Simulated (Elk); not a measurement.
Gd (P-3m1), DFT, LDA (Perdew-Wang)+U, all-electron APW+lo, Dirac cores, scalar-relativistic bands with second-variational spin-orbit coupling (Elk 11.2.3 with local patches).

Command: `OMP_NUM_THREADS=2 elk`

```
tasks
  0
  15

xctype
  3

rgkmax
  7.5

gmaxvr
  14.0

lmaxapw
  9

lmaxo
  7

lmaxi
  2

nrmtscf
  1.5

nempty
  14

epspot
  1e-06

epsengy
  1e-05

maxscl
  160

lradstp
  4

swidth
  0.0018375

reducebf
  0.5

spinpol
  .true.

cmagz
  .true.

spinorb
  .true.

sppath
  './'

avec
  6.90793286368 0.00000000000 0.00000000000
  -3.45396643183 5.98244534760 0.00000000000
  0.00000000000 0.00000000000 22.26023101014

atoms
  1
  'Gd.in'
  4
  0.000000000000 0.000000000000 0.000000000000   0.00000 0.00000 -0.50000
  0.000000000000 0.000000000000 0.500000000000   0.00000 0.00000 0.50000
  0.333333333333 0.666666666667 0.248083480000   0.00000 0.00000 -0.50000
  0.666666666667 0.333333333333 0.751916520000   0.00000 0.00000 -0.50000

ngridk
  8 8 3

dft+u
  1 1
  1 3 0.238871 0.018375

wplot
  90 100 1
  0 0.33
```

Task: How does this run end?

Result: The run did not converge.
```
┌─────────────────────────────────┐
│ Elk code version 11.2.3 started │
└─────────────────────────────────┘

┌──────────────────┐
│ Current task : 0 │
└──────────────────┘

[remarks of the patched build are left out]
Warning(linengy): could not find 1 linearisation energies in s.c. loop 95

Warning(linengy): could not find 2 linearisation energies in s.c. loop 113

Warning(linengy): could not find 1 linearisation energies in s.c. loop 114

Warning(gndstate): failed to reach self-consistency after 160 loops

[remarks of the patched build are left out]
┌───────────────────┐
│ Current task : 15 │
└───────────────────┘

[remarks of the patched build are left out]
Info(writelsj):
 muffin-tin L, S and J expectation values written to LSJ.OUT

┌──────────────────┐
│ Elk code stopped │
└──────────────────┘

--- INFO.OUT, end ---
2425209374E-01
   atom 3                    :   -6.866237163
   atom 4                    :   -6.866237163
 total in muffin-tins        :   -13.70802735
 total moment                :   -13.87475528

RMS change in Kohn-Sham potential (target) :    6.862014453     (  0.1000000000E-05)
Absolute change in total energy (target)   :    24.47679321     (  0.1000000000E-04)

┌───────────────────┐
│ Loop number : 160 │
└───────────────────┘

Reached self-consistent loops maximum

Energies :
 Fermi                       :     0.15258882882419
 sum of occupied eigenvalues :     -27797.637631174
 electron kinetic            :      49193.346363864
 core electron kinetic       :      48287.250240476
 Coulomb                     :     -93278.346714923
 Coulomb potential           :     -75388.595740918
 nuclear-nuclear             :     -3861.2968420592
 electron-nuclear            :     -103515.40523883
 Hartree                     :      14098.355365962
 Madelung                    :     -55584.048844464
 xc potential                :     -1601.2400295101
 xc effective B-field        :     -1.2246856534813
 external B-field            :      0.0000000000000
 exchange                    :     -950.64384170437
 correlation                 :     -25.612903528623
 DFT+U                       :      3.3043041583264
 electron entropic           :    -0.38016888537205E-02
 total energy                :     -45057.956593822
 (external B-field energy excluded from total)

Density of states at Fermi energy :    381.7498385
 (states/Hartree/unit cell)

Estimated indirect band gap :   0.1060088450E-02
 from k-point 30 to k-point 8
Estimated direct band gap   :   0.1294443570E-02
 at k-point 30

Charges :
 core                        :    184.0000000
 valence                     :    72.00000000
 interstitial                :    5.978023013
 muffin-tins (core leakage)
  species : 1 (Gd)
   atom 1                    :    70.19569425     (  0.5089877170E-05)
   atom 2                    :    56.63563211     (  0.6444324640E-05)
   atom 3                    :    61.59532531     (  0.1148586112E-04)
   atom 4                    :    61.59532531     (  0.1148586112E-04)
 total in muffin-tins        :    250.0219770
 total calculated charge     :    255.9998615
 total charge                :    256.0000000
 error                       :   0.1385426715E-03

Moments :
 interstitial                :  -0.4449385677
 muffin-tins
  species : 1 (Gd)
   atom 1                    :   0.2754763327E-01
   atom 2                    :   0.9172568464E-01
   atom 3                    :   -7.035691932
   atom 4                    :   -7.035691932
 total in muffin-tins        :   -13.95211055
 total moment                :   -14.39704911

┌──────────────────────────────┐
│ Self-consistent loop stopped │
└──────────────────────────────┘

Warning : forces or DFT+U at lmaxo under 8 : 7

Wrote STATE.OUT
```

Run time: the Elk run behind this (4 atoms in its input) lasted 31 min of wall time on 2 threads of Arm Neoverse V1. The host was shared, so the time is rough.
